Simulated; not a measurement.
# SnS2 (1T): relaxing cell and atoms

The task, for SnS2 (1T): 2 runs in a chain (relaxing cell and atoms).

Program: an electronic-structure code. Level of theory: DFT PBE+D3(BJ), scalar-relativistic, plane waves, PAW. These are calculated values, not measurements.

**Measured values to compare with.**

Microscopy and diffraction on crystals grown by chemical vapour transport give a = 3.67 ± 0.02 Å (from high-resolution electron microscopy) and c = 5.89 ± 0.02 Å (from X-ray diffraction) [1]. Reference-card values matched to the diffraction pattern of a CVD film are a = 3.6486 Å and c = 5.8992 Å [2]. The two pairs differ by about 0.02 Å in a and 0.01 Å in c.

Piezoreflectance on the same kind of crystal places an excitonic transition at 2.289 eV at 300 K, and a fit to its temperature dependence gives 2.490 eV at 0 K [1]. Warming to room temperature thus lowers it by 0.20 eV. A static-lattice quasiparticle gap for this transition would lie above even the 0 K value, because zero-point motion and electron–hole binding both reduce the measured energy.

Optical absorption of a nanosheet film on glass at room temperature was read as indirect, with a gap of 2.24 eV from the square root of the absorption coefficient [3]. Diffuse reflectance of hydrothermal microspheres, analysed with a direct-gap Tauc plot, gives 2.14 eV [4]. This is doubtful as a direct gap, since it falls below the indirect one.

Spectroscopic ellipsometry on a 20 nm polycrystalline CVD film, transferred to quartz, gives a (mainly in-plane) refractive index of about 2.8 across the visible and infrared, and a Tauc–Lorentz critical point of the joint density of states at 3.91 eV [2]. No excitons were seen, which the paper explains by the indirect gap [2].

Second-harmonic generation from the same kind of film has a resonance at 2.95 eV, which may be associated with the lowest direct transition [2]. It lies roughly 0.7 eV above the room-temperature piezoreflectance feature, so the two probably have different origins.

Photoemission from an undoped atomic-layer-deposited film, referenced to C 1s at 284.8 eV, puts Sn 3d₅/₂ at 487.2 eV and 3d₃/₂ at 495.6 eV; antimony doping lowers both but keeps their 8.4 eV separation [5]. Nanoflakes, with energies calibrated against the Sn 3d and S 2p peaks, give 486.3 and 494.7 eV, with S 2p₃/₂ at 161.2 eV and 2p₁/₂ at 162.4 eV [6]. The uniform 0.9 eV offset in Sn 3d suggests a different energy reference or Fermi-level position.

Sources

[1] "Temperature Dependent Excitonic Transition Energy and Enhanced Electron-Phonon Coupling in Layered Ternary SnS2-xSex Semiconductors with Fully Tunable Stoichiometry" (2021, doi:10.3390/molecules26082184)
[2] "Broadband Optical Constants and Nonlinear Properties of SnS2 and SnSe2" (2021, doi:10.3390/nano12010141)
[3] "Enhanced Optical Response of SnS/SnS2 Layered Heterostructure" (2023, doi:10.3390/s23104976)
[4] "Z-Scheme Heterojunction of SnS2/Bi2WO6 for Photoreduction of CO2 to 100% Alcohol Products by Promoting the Separation of Photogenerated Charges" (2022, doi:10.3390/nano12122030)
[5] "SnS2 thin film with in-situ and controllable Sb doping via atomic layer deposition for optoelectronic applications" (2024, arXiv:2401.07607)
[6] "Breathable MOFs Layer on Atomically Grown 2D SnS2 for Stable and Selective Surface Activation" (2023, doi:10.1002/advs.202301002)

Compared below:

“The use of the Rietveld method and pairs distribution function analysis to study the pressure dependence of the trigonal SnSe2 and SnS2 structure”, 2018, arxiv:1803.05430 quotes, for a bulk crystal of SnS2: lattice constant a 3.6456 ± 0.0004 Å; lattice constant c 5.8934 ± 0.0011 Å.

The runs below are set against these values where they give the same quantity.

## 1. Starting point

The structure is trigonal, space group P-3m1 (No. 164). Conventional cell: a = 3.646 Å, b = 3.646 Å, c = 5.893 Å, α = 90.00°, β = 90.00°, γ = 120.00°. Sn (site symmetry -3m) is surrounded by 6 S at 2.57 Å. S (site symmetry 3m) has 3 Sn at 2.57 Å as nearest neighbours.

Coordinates:

```
CELL_PARAMETERS angstrom
3.64560 0.00000 0.00000
-1.82280 3.15718 0.00000
0.00000 0.00000 5.89340
ATOMIC_POSITIONS crystal
Sn 0.00000 0.00000 0.00000
S 0.33333 0.66667 0.25000
S 0.66667 0.33333 0.75000
```

## 2. Cell and atoms relaxed at 0 GPa

Input file input.yaml:

```yaml
crystal:
  lattice:
    - [3.6456, 0.0, 0.0]
    - [-1.8228, 3.157182212, 0.0]
    - [0.0, 0.0, 5.8934]
  atoms:
    - { symbol: Sn, position: [0.0, 0.0, 0.0] }
    - { symbol: S, position: [0.3333333333, 0.6666666667, 0.25] }
    - { symbol: S, position: [0.6666666667, 0.3333333333, 0.75] }
scf:
  occupations: { method: gaussian, width: 0.03 }
output:
  forces: true
  stress: true
  eigenvalues: true
  write_density: true
  write_potential: true
  elf: true
  volumetric_format: npy
hamiltonian:
  xc: pbe
  dispersion: d3bj
basis:
  ecutwfc: 500
kpoints:
  mp_grid: { grid: [12, 12, 8] }
relax:
  f_tol: 0.002
  max_steps: 60
  cell: { stress_tol: 0.02, p_target: 0 }
```

On the command line:

```bash
> dft run input.yaml --threads 2 --pin off --max-ram 6144MiB --backend cpu --events-out ev --progress --plain --runs-dir out
```

The program printed:

```text
Warning: RAYON_NUM_THREADS=2 ignored (pool sized by the plan → 2); use --threads N
Engine: dft, x86_64-unknown-linux-gnu
Pseudopotentials: kind: paw
Pseudopotential: Sn, paw, valence charge 14, recommended cutoff 420 eV (normal), Sn.paw
Pseudopotential: S, paw, valence charge 6, recommended cutoff 420 eV (normal), S.paw
Functional definition: PBE
  parameter kappa = 0.804
  parameter beta = 0.06672455060314922
  exchange = pbe_x(kappa = kappa, mu = beta*pi^2/3)
  correlation = pbe_c(beta = beta)
Crystal: 3 atoms, lattice volume = 67.832 Å³
Basis set: ecut = 500 eV, 1761 PW (Γ), exchange–correlation on 54×54×90 points (8 copies of the dense FFT grid, shifted against one another)
Bands: 17, of which v1, the nominal top of the filled ones, is band 13 counted from 1 (12 counted from 0)
Symmetry: 12 space group operations
Space group: P-3m1 (ITA 164), of the structure as read, at distance tolerance 4.1e-5 Å
k-points: 131 of 1152
Non-local potential: Sn, projectors of the file, l = 0: 2, l = 1: 2, l = 2: 2, l = 3: 2
Non-local potential: S, projectors of the file, l = 0: 2, l = 1: 2, l = 2: 2
PAW form: soft (Blöchl's): semilocal exchange-correlation on the pseudo side does not see the compensation charge
PAW one-centre angular grid: Sn, 590 points (default); XC on 64 Gauss nodes
PAW one-centre angular grid: S, 110 points (default); XC on 64 Gauss nodes
Initial density: superposition of atomic densities (neutral atoms: chi_scale 0, normalization atom), corrected by the library's trained network
Initial wavefunctions: pseudopotential atomic-orbital guess
Functional: x = pbe(κ = 0.804, μ = 0.2195149727645171), c = pbe(β = 0.06672455060314922)
SCF iter   1: F=—  HF=-7830.397674 eV  |F-HF|=—  |Δ(HF+E_count)|=         —  Δρ=1.09e-3  dr2=6.67e-4  ethr=1.77e-3  ⟨swp⟩=6.4  Hψ=13336  notcnv=0
preconditioner: auto → Resta (q_TF=auto, 2.325 Å⁻¹)  ε∞=3.0  [insulator: Δε(μ)=1.430 eV  Ē_g=16.099 eV  σ=0.030 eV  W_gap=1.00  n_scr=22 (ndim 8)  ℏωp=23.0 eV  f_vac=0.022  D(μ)=0.00/eV (n_scr^D=0)  ε∞_Penn≈3.0]
SCF iter   2: F=—  HF=-7830.397008 eV  |F-HF|=—  |Δ(HF+E_count)|=   6.66e-4  Δρ=5.98e-4  dr2=2.51e-4  ethr=2.57e-6  ⟨swp⟩=2.0  Hψ=4983  notcnv=0
SCF iter   3: F=—  HF=-7830.397192 eV  |F-HF|=—  |Δ(HF+E_count)|=   1.84e-4  Δρ=3.92e-4  dr2=8.09e-5  ethr=9.65e-7  ⟨swp⟩=2.0  Hψ=3930  notcnv=0
SCF iter   4: F=—  HF=-7830.397139 eV  |F-HF|=—  |Δ(HF+E_count)|=   5.35e-5  Δρ=1.61e-4  dr2=1.38e-5  ethr=3.11e-7  ⟨swp⟩=2.7  Hψ=3471  notcnv=0
SCF iter   5: F=—  HF=-7830.397136 eV  |F-HF|=—  |Δ(HF+E_count)|=   2.44e-6  Δρ=6.70e-5  dr2=4.91e-6  ethr=5.30e-8  ⟨swp⟩=2.0  Hψ=3930  notcnv=0
SCF iter   6: F=—  HF=-7830.397135 eV  |F-HF|=—  |Δ(HF+E_count)|=   1.36e-6  Δρ=3.32e-5  dr2=9.00e-7  ethr=1.89e-8  ⟨swp⟩=2.5  Hψ=3452  notcnv=0
SCF iter   7: F=-7830.397135 eV  HF=-7830.397135 eV  |F-HF|=5.89e-8  |Δ(HF+E_count)|=   3.18e-7  Δρ=9.02e-6  dr2=6.46e-8  ethr=3.85e-10  ⟨swp⟩=7.0  Hψ=15057  notcnv=0
SCF 1 converged in 7 iterations: F = -7830.397135 eV  dr2 = 6.46e-8
relax step   1: F+E_penalty+E_count = -7830.39713465 eV  Δ(F+E_penalty+E_count) = +0.000e0 eV  max|allowed force component| = 1.669e-1 eV/Å  Δτ_max = 0.0000 Å  P = +1.136 GPa  Ω = 67.832 Å³  (7 SCF iters, dr2 threshold 1.00e-7 eV, accepted)
Crystal: 3 atoms, lattice volume = 68.036 Å³
Basis set: ecut = 500 eV, 1749 PW (Γ), exchange–correlation on 54×54×90 points (8 copies of the dense FFT grid, shifted against one another)
Initial density: handed on by an earlier stage of this run
Initial wavefunctions: those handed on with the density
iter 1 solved again at ethr=4.96e-6 eV; its pass at ethr=3.10e-3 eV (dr2=1.29e-3 eV) is discarded
SCF iter   1: F=—  HF=-7830.400998 eV  |F-HF|=—  |Δ(HF+E_count)|=         —  Δρ=1.44e-3  dr2=1.09e-3  ethr=4.96e-6  ⟨swp⟩=2.2  Hψ=15029  notcnv=0
preconditioner: auto → Resta (q_TF=auto, 2.324 Å⁻¹)  ε∞=3.1  [insulator: Δε(μ)=1.261 eV  Ē_g=15.994 eV  σ=0.030 eV  W_gap=1.00  n_scr=22 (ndim 8)  ℏωp=23.0 eV  f_vac=0.019  D(μ)=0.00/eV (n_scr^D=0)  ε∞_Penn≈3.1]
SCF iter   2: F=—  HF=-7830.400820 eV  |F-HF|=—  |Δ(HF+E_count)|=   1.78e-4  Δρ=7.66e-4  dr2=2.72e-4  ethr=4.20e-6  ⟨swp⟩=2.0  Hψ=3114  notcnv=0
SCF iter   3: F=—  HF=-7830.400797 eV  |F-HF|=—  |Δ(HF+E_count)|=   2.30e-5  Δρ=9.65e-5  dr2=6.35e-6  ethr=1.04e-6  ⟨swp⟩=2.3  Hψ=3218  notcnv=0
SCF iter   4: F=—  HF=-7830.400800 eV  |F-HF|=—  |Δ(HF+E_count)|=   2.69e-6  Δρ=3.15e-5  dr2=9.02e-7  ethr=2.44e-8  ⟨swp⟩=2.5  Hψ=3564  notcnv=0
SCF iter   5: F=-7830.400800 eV  HF=-7830.400800 eV  |F-HF|=3.49e-8  |Δ(HF+E_count)|=   3.56e-7  Δρ=9.23e-6  dr2=1.01e-7  ethr=1.15e-9  ⟨swp⟩=10.8  Hψ=18175  notcnv=0
SCF 2 converged in 5 iterations: F = -7830.400800 eV  dr2 = 1.01e-7
relax step   2: F+E_penalty+E_count = -7830.40079990 eV  Δ(F+E_penalty+E_count) = -3.665e-3 eV  max|allowed force component| = 1.352e-1 eV/Å  Δτ_max = 0.0321 Å  P = -0.577 GPa  Ω = 68.036 Å³  energy of the carried Pulay correction = -1.193e-5 eV  (5 SCF iters, dr2 threshold 3.00e-7 eV, accepted)
Crystal: 3 atoms, lattice volume = 68.226 Å³
Basis set: ecut = 500 eV, 1773 PW (Γ), exchange–correlation on 54×54×90 points (8 copies of the dense FFT grid, shifted against one another)
iter 1 solved again at ethr=1.80e-6 eV; its pass at ethr=3.10e-3 eV (dr2=4.67e-4 eV) is discarded
SCF iter   1: F=—  HF=-7830.402389 eV  |F-HF|=—  |Δ(HF+E_count)|=         —  Δρ=8.66e-4  dr2=5.52e-4  ethr=1.80e-6  ⟨swp⟩=2.3  Hψ=14477  notcnv=0
preconditioner: auto → Resta (q_TF=auto, 2.323 Å⁻¹)  ε∞=3.0  [insulator: Δε(μ)=1.304 eV  Ē_g=16.022 eV  σ=0.030 eV  W_gap=1.00  n_scr=22 (ndim 8)  ℏωp=22.9 eV  f_vac=0.021  D(μ)=0.00/eV (n_scr^D=0)  ε∞_Penn≈3.0]
SCF iter   2: F=—  HF=-7830.402244 eV  |F-HF|=—  |Δ(HF+E_count)|=   1.45e-4  Δρ=4.44e-4  dr2=1.38e-4  ethr=1.80e-6  ⟨swp⟩=2.2  Hψ=2814  notcnv=0
SCF iter   3: F=—  HF=-7830.402190 eV  |F-HF|=—  |Δ(HF+E_count)|=   5.38e-5  Δρ=8.50e-5  dr2=1.05e-5  ethr=5.32e-7  ⟨swp⟩=2.6  Hψ=3198  notcnv=0
SCF iter   4: F=—  HF=-7830.402188 eV  |F-HF|=—  |Δ(HF+E_count)|=   1.61e-6  Δρ=3.07e-5  dr2=6.06e-7  ethr=4.05e-8  ⟨swp⟩=2.2  Hψ=2999  notcnv=0
SCF iter   5: F=-7830.402189 eV  HF=-7830.402189 eV  |F-HF|=1.31e-8  |Δ(HF+E_count)|=   4.04e-7  Δρ=5.30e-6  dr2=1.34e-8  ethr=1.15e-9  ⟨swp⟩=10.4  Hψ=17212  notcnv=0
SCF 3 converged in 5 iterations: F = -7830.402189 eV  dr2 = 1.34e-8
relax step   3: F+E_penalty+E_count = -7830.40218871 eV  Δ(F+E_penalty+E_count) = -1.389e-3 eV  max|allowed force component| = 1.771e-2 eV/Å  Δτ_max = 0.0141 Å  P = -0.222 GPa  Ω = 68.226 Å³  energy of the carried Pulay correction = -2.302e-5 eV  (5 SCF iters, dr2 threshold 3.00e-7 eV, accepted)
Crystal: 3 atoms, lattice volume = 67.723 Å³
Basis set: ecut = 500 eV, 1725 PW (Γ), exchange–correlation on 54×54×90 points (8 copies of the dense FFT grid, shifted against one another)
iter 1 solved again at ethr=9.11e-7 eV; its pass at ethr=3.10e-3 eV (dr2=2.37e-4 eV) is discarded
SCF iter   1: F=—  HF=-7830.402727 eV  |F-HF|=—  |Δ(HF+E_count)|=         —  Δρ=4.67e-4  dr2=1.83e-4  ethr=9.11e-7  ⟨swp⟩=2.0  Hψ=14293  notcnv=0
preconditioner: auto → Resta (q_TF=auto, 2.326 Å⁻¹)  ε∞=3.1  [insulator: Δε(μ)=1.278 eV  Ē_g=16.040 eV  σ=0.030 eV  W_gap=1.00  n_scr=22 (ndim 8)  ℏωp=23.0 eV  f_vac=0.019  D(μ)=0.00/eV (n_scr^D=0)  ε∞_Penn≈3.1]
SCF iter   2: F=—  HF=-7830.402676 eV  |F-HF|=—  |Δ(HF+E_count)|=   5.09e-5  Δρ=2.32e-4  dr2=3.72e-5  ethr=7.03e-7  ⟨swp⟩=2.1  Hψ=2678  notcnv=0
SCF iter   3: F=—  HF=-7830.402668 eV  |F-HF|=—  |Δ(HF+E_count)|=   7.56e-6  Δρ=4.66e-5  dr2=2.25e-6  ethr=1.43e-7  ⟨swp⟩=2.4  Hψ=3047  notcnv=0
SCF iter   4: F=-7830.402669 eV  HF=-7830.402669 eV  |F-HF|=1.92e-7  |Δ(HF+E_count)|=   5.08e-7  Δρ=1.53e-5  dr2=1.90e-7  ethr=9.09e-10  ⟨swp⟩=7.8  Hψ=16204  notcnv=0
SCF 4 converged in 4 iterations: F = -7830.402669 eV  dr2 = 1.90e-7
relax step   4: F+E_penalty+E_count = -7830.40266890 eV  Δ(F+E_penalty+E_count) = -4.802e-4 eV  max|allowed force component| = 2.953e-3 eV/Å  Δτ_max = 0.0079 Å  P = +0.024 GPa  Ω = 67.723 Å³  energy of the carried Pulay correction = +6.377e-6 eV  (4 SCF iters, dr2 threshold 2.36e-7 eV, accepted)
Crystal: 3 atoms, lattice volume = 67.712 Å³
iter 1 solved again at ethr=2.76e-9 eV; its pass at ethr=3.10e-3 eV (dr2=7.18e-7 eV) is discarded
SCF iter   1: F=—  HF=-7830.402681 eV  |F-HF|=—  |Δ(HF+E_count)|=         —  Δρ=3.89e-5  dr2=5.64e-7  ethr=2.76e-9  ⟨swp⟩=3.0  Hψ=14710  notcnv=0
preconditioner: auto → Resta (q_TF=auto, 2.326 Å⁻¹)  ε∞=3.1  [insulator: Δε(μ)=1.276 eV  Ē_g=16.035 eV  σ=0.030 eV  W_gap=1.00  n_scr=22 (ndim 8)  ℏωp=23.0 eV  f_vac=0.019  D(μ)=0.00/eV (n_scr^D=0)  ε∞_Penn≈3.1]
SCF iter   2: F=—  HF=-7830.402676 eV  |F-HF|=—  |Δ(HF+E_count)|=   5.49e-6  Δρ=2.20e-5  dr2=1.83e-7  ethr=2.17e-9  ⟨swp⟩=1.5  Hψ=2321  notcnv=0
SCF iter   3: F=—  HF=-7830.402676 eV  |F-HF|=—  |Δ(HF+E_count)|=   2.43e-7  Δρ=3.28e-6  dr2=1.01e-8  ethr=7.03e-10  ⟨swp⟩=2.0  Hψ=2958  notcnv=0
SCF iter   4: F=-7830.402676 eV  HF=-7830.402676 eV  |F-HF|=1.10e-9  |Δ(HF+E_count)|=   2.01e-8  Δρ=1.04e-6  dr2=1.33e-9  ethr=1.20e-11  ⟨swp⟩=8.1  Hψ=12540  notcnv=0
SCF 5 converged in 4 iterations: F = -7830.402676 eV  dr2 = 1.33e-9
relax step   5: F+E_penalty+E_count = -7830.40267603 eV  Δ(F+E_penalty+E_count) = -7.123e-6 eV  max|allowed force component| = 2.848e-4 eV/Å  Δτ_max = 0.0007 Å  P = +0.002 GPa  Ω = 67.712 Å³  energy of the carried Pulay correction = +7.036e-6 eV  (4 SCF iters, dr2 threshold 3.13e-9 eV, accepted)
Initial wavefunctions: pseudopotential atomic-orbital guess (no wavefunctions were taken with the density)
iter 1 solved again at ethr=3.16e-7 eV; its pass at ethr=3.10e-3 eV (dr2=8.23e-5 eV) is discarded
SCF iter   1: F=—  HF=-7830.402681 eV  |F-HF|=—  |Δ(HF+E_count)|=         —  Δρ=6.83e-6  dr2=4.44e-9  ethr=3.16e-7  ⟨swp⟩=3.3  Hψ=19537  notcnv=0
eigensolver tolerance schedule: the retry pair's looser diagonalisation over-reported the residual by 18524.93 of it (diagonalisation noise at an unbounded share of the residual, at the tolerance the schedule requests for it); recorded, not acted on — ethr = c·dr2/N_el stays at c = 1.0e-1
SCF iter   2: F=—  HF=-7830.402676 eV  |F-HF|=—  |Δ(HF+E_count)|=   5.03e-6  Δρ=3.71e-6  dr2=1.32e-9  ethr=1.71e-11  ⟨swp⟩=3.4  Hψ=5405  notcnv=0
SCF iter   3: F=—  HF=-7830.402676 eV  |F-HF|=—  |Δ(HF+E_count)|=   1.84e-8  Δρ=1.57e-6  dr2=2.84e-10  ethr=5.07e-12  ⟨swp⟩=2.0  Hψ=3859  notcnv=0
SCF iter   4: F=—  HF=-7830.402676 eV  |F-HF|=—  |Δ(HF+E_count)|=   4.06e-9  Δρ=1.67e-7  dr2=3.59e-11  ethr=1.09e-12  ⟨swp⟩=2.0  Hψ=3275  notcnv=0
SCF iter   5: F=—  HF=-7830.402676 eV  |F-HF|=—  |Δ(HF+E_count)|=  3.55e-11  Δρ=1.21e-7  dr2=6.19e-12  ethr=1.00e-12  ⟨swp⟩=1.4  Hψ=2276  notcnv=0
SCF iter   6: F=-7830.402676 eV  HF=-7830.402676 eV  |F-HF|=5.46e-12  |Δ(HF+E_count)|=  1.18e-11  Δρ=1.20e-8  dr2=9.36e-14  ethr=1.00e-12  ⟨swp⟩=5.9  Hψ=9319  notcnv=0
SCF 6 converged in 6 iterations: F = -7830.402676 eV  dr2 = 9.36e-14
relax step   6: F+E_penalty+E_count = -7830.40267621 eV  Δ(F+E_penalty+E_count) = -1.817e-7 eV  max|allowed force component| = 2.781e-4 eV/Å  Δτ_max = 0.0000 Å  P = +0.002 GPa  Ω = 67.712 Å³  stress off target by 8.46e-3 GPa  SCF on the basis re-selected at this cell (its energy is not comparable with the rows above)  (6 SCF iters)
basis re-selected at this cell: Δ(F+E_penalty+E_count) = -1.817e-7 eV, ΔP = -0.000 GPa vs the last step (what re-selecting the basis moved, of the pressure what is left beyond the Pulay correction that the steps carried, after the strain that the cell walked since its last selection, with what the two solves' SCF thresholds leave and, on support functions, any second-order correction that the steps lacked; it is no measure of the basis error at this ecutwfc). This SCF's stress stands 8.46e-3 GPa from its target on what of the cell is left free (relax.cell.stress_tol is 2.00e-2 GPa) and its largest allowed force component is 2.78e-4 eV/Å (relax.f_tol is 2.00e-3 eV/Å): within both
SCF converged after 6 iterations
Free energy (F): -7830.402676 eV
Harris-Foulkes:  -7830.402676 eV  (|F-HF|=5.46e-12)
Internal energy: -7830.402676 eV  (E = F + TS)
E sigma→0 (E₀):  -7830.402676 eV
Fermi energy:    7.317772 eV
--- Per-component energies (eV) ---
  E_band       = -117.121520
  E_kinetic    = 400.635823
  E_local      = -1542.875278  (includes V_loc(G=0)·N_el)
  E_nonlocal   = 26.993147
  E_hartree    = 820.930816
  E_xc         = -574.788238
  E_vxc        = -268.857282  (∫ρ·V_xc dr)
  E_paw        = -5343.185564  (= ΣΔE_a)
  E_vpaw       = -374.879562  (= ΣTr[D̂ρ^β])
  E_aug_tail   = 0.000002  (compensation charges beyond the density's cutoff)
  E_ewald      = -1617.128845
  E_disp       = -0.984539  (pairwise vdW)
  E_smearing   = -0.000000  (= −TS)
  E_closure    = -0.000000  (closes the sum)
  Σ components = -7830.402676   (vs F -7830.402676, Δ=0.00e0)
--- Forces (eV/Å), atoms counted from 1 ---
  atom   1  Sn    -0.00000000     0.00000000     0.00000000
  atom   2  S      0.00000000     0.00000000     0.00027811
  atom   3  S     -0.00000000    -0.00000000    -0.00027811
  max |Σ_I F_I| component: 3.70e-17 eV/Å
--- Stress (GPa, compression-positive) ---
        0.006596       0.000000      -0.000000
        0.000000       0.006596       0.000000
       -0.000000       0.000000      -0.008463
  P = ⅓ Tr σ = 0.0016 GPa (0.016 kbar)
--- Band table (eV; the first three rows and the last of 131) ---
  k-point 0: bands = ["-14.3681", "-14.3681", "-14.3281", "-14.3024", "-14.3024", "-7.1528", "-5.1009", "0.8992", "5.9351", "5.9351", "6.1740", "6.1740", "6.6742", "8.3801", "10.1803", "11.9704", "11.9704"]
  k-point 1: bands = ["-14.3681", "-14.3681", "-14.3280", "-14.3024", "-14.3024", "-7.1270", "-5.1618", "1.0345", "5.9118", "5.9118", "6.2059", "6.2059", "6.3110", "8.6582", "10.1940", "11.9235", "11.9235"]
  k-point 2: bands = ["-14.3681", "-14.3681", "-14.3279", "-14.3025", "-14.3025", "-7.0592", "-5.3108", "1.3935", "5.6050", "5.8701", "5.8701", "6.2687", "6.2687", "9.1262", "10.2250", "11.8146", "11.8146"]
  k-point 130: bands = ["-14.3887", "-14.3887", "-14.3027", "-14.3027", "-14.2792", "-4.7166", "-4.7166", "-0.4544", "2.5229", "2.5229", "3.0180", "6.2975", "6.2975", "9.5904", "11.8719", "11.8719", "13.5423"]
--- Relaxed structure (5 steps of the walk, 5 accepted, 1 SCFs on fresh bases) ---
  F+E_penalty+E_count = -7830.40267621 eV   max|allowed force component| = 2.781e-4 eV/Å   (the final SCF, on the basis selected at the relaxed cell)
  cell:  # Å, volume = 67.7121 Å³
    - [3.668900730181829, 0.0, 4.5909233263155935e-34]
    - [-1.8344503650909145, 3.17736123630074, 9.632107019089788e-34]
    - [-3.710794866615225e-33, 1.4101020493137856e-32, 5.808496219730298]
  atoms:
    - { symbol: Sn, position: [1.4498970352117805e-34, 5.591808339837254e-35, 3.92466934984176e-19] }
    - { symbol: S, position: [0.3333333333333333, 0.6666666666666666, 0.2545135663981419] }
    - { symbol: S, position: [0.6666666666666665, 0.3333333333333333, 0.7454864336018583] }
```

It took 26 s on 2 threads of Intel Xeon Platinum 8488C (Sapphire Rapids), shared host; peak memory 0.55 GiB.

Relaxation path:

```csv
step,energy from step 1 (eV/cell),largest force component (eV/Å),pressure (GPa),volume (Å³)
1,0.0000,0.1669,1.14,67.83
2,-0.0037,0.1352,-0.58,68.04
3,-0.0051,0.0177,-0.22,68.23
4,-0.0055,0.0030,0.02,67.72
5,-0.0055,0.0003,0.00,67.71
6,-0.0055,0.0003,0.00,67.71
```

Step 1 is the start. Step 6 repeats the geometry before it on a plane-wave basis chosen anew for that cell, so its energy need not be comparable with the rows above.

«Before» is this run's own start.

|  | before | after | change |
| --- | --- | --- | --- |
| a (Å) | 3.646 | 3.669 | +0.6 % |
| b (Å) | 3.646 | 3.669 | +0.6 % |
| c (Å) | 5.893 | 5.808 | -1.4 % |
| volume (Å³/atom) | 22.61 | 22.57 | -0.2 % |
| shortest distance (Å) | 2.569 | 2.583 | +0.5 % |
| space group (0.01 Å) | P-3m1 | P-3m1 | same |

Forces and stress were held to the start's 12 operations: a distortion of lower symmetry was not tested.

Density in a lattice plane of the grid's cell (edges 3.67 and 5.81 Å, at 0.000 of the third edge), which holds Sn.

Ten even steps from ' ' (0.01 e/Å³) to '@' (16.83 e/Å³):
```
**++::..                  ..::++
::..                          ..
                                
                                
                                
                                
                                
                                
                                
                                
                                
                                
                                
                                
                                
                                
                                
::..                          ..
**++::..                  ..::++
@@##--..                  ..--##
```
Columns run along the first of these edges and rows up along the second, over one cell in 16 and 20 even steps from the bottom left corner. Atoms in the plane (fractional): Sn at (0.00, 0.00).

ELF in the same plane.

Ten even steps from '0' (0.00) to '9' (0.76):
```
0012333222333210
1123345555543321
3333467777764333
2233578999875332
1223589999985322
0012579999975210
0001468999864100
0000245676542000
0000011222110000
0000000000000000
0000011222110000
0000245676542000
0001468999864100
0012579999975210
1223589999985322
2233578999875332
3333467777764333
1123345555543321
0012333222333210
0002322111223200
```
Columns run along the first of these edges and rows up along the second, over one cell in 16 and 20 even steps from the bottom left corner. Atoms in the plane (fractional): Sn at (0.00, 0.00).

Both are smooth fields of the valence electrons: close to the nuclei they are not physical.

The highest ELF values outside the cores: 0.93 beside S, off the lines to its neighbours, 0.9 Å from S; 0.88 on the S–Sn line, 0.8 Å from S.

(Continued in part 2 of 2.)
